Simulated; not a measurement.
Runs of the program on CuO (Tenorite). The structure is monoclinic, space group C2/c (No. 15). The conventional cell has a = 4.684 Å, b = 3.423 Å, c = 5.129 Å, α = 90.00°, β = 99.54°, γ = 90.00°. Cu (site symmetry -1) has 4 O at 1.95 to 1.96 Å as nearest neighbours. O (site symmetry 2) is surrounded by 4 Cu at 1.95 to 1.96 Å.

```tsv
level	cell	target pressure (GPa)	gap on the mesh (eV)	pressure (GPa)	relaxed volume (Å³/atom)
r2SCAN+D3(BJ)	relaxed	-	none	0.0	(a)
r2SCAN	relaxed	0	none	0.0	10.73
r2SCAN+D4	relaxed	-	none	0.0	10.63
r2SCAN	relaxed to 5 GPa	5	none	5.0	-
r2SCAN	relaxed to 20 GPa	20	none	20.0	-
```

Alike in all rows: task relaxation of cell and atoms; potentials or basis built-in PAW; no spin polarisation; k mesh 10 × 10 × 5; cutoff (eV) 500; smearing fermi-dirac 0.05 eV.

Question: Fill in the values left out.

Answer: (a) 10.60.

Caveats: the plane-wave basis is chosen anew once the cell has moved, so the energies of steps on either side of that aren't comparable; the run has no spin polarisation; semilocal functionals often make such compounds metallic where correlation or magnetic order opens a gap, which also shifts bond lengths; the PAW data sets come from PBE, with cores solved anew for the run's functional, which leaves a small shift of forces and pressure; pairwise dispersion overbinds metals, which lowers pressure and volume (some runs); the dispersion damping was fitted for another functional or another form of the correction (some runs).

A gap of «none» marks a metal or a gap under the smearing width.

Wall times with 4 atoms in the input: r2SCAN cell relaxation (3 runs), 94 s to 4.2 min each; r2SCAN+D4 cell relaxation, 3 min; r2SCAN+D3(BJ) cell relaxation, 3.3 min. They ran on 2 threads of Arm Neoverse V2. Launch command: `dft run input.yaml --threads 2 --pin off --max-ram 5632MiB --backend cpu --events-out ev --progress --plain --runs-dir out`. This isn't a like-for-like benchmark. The hosts were shared, and the program was a development build.
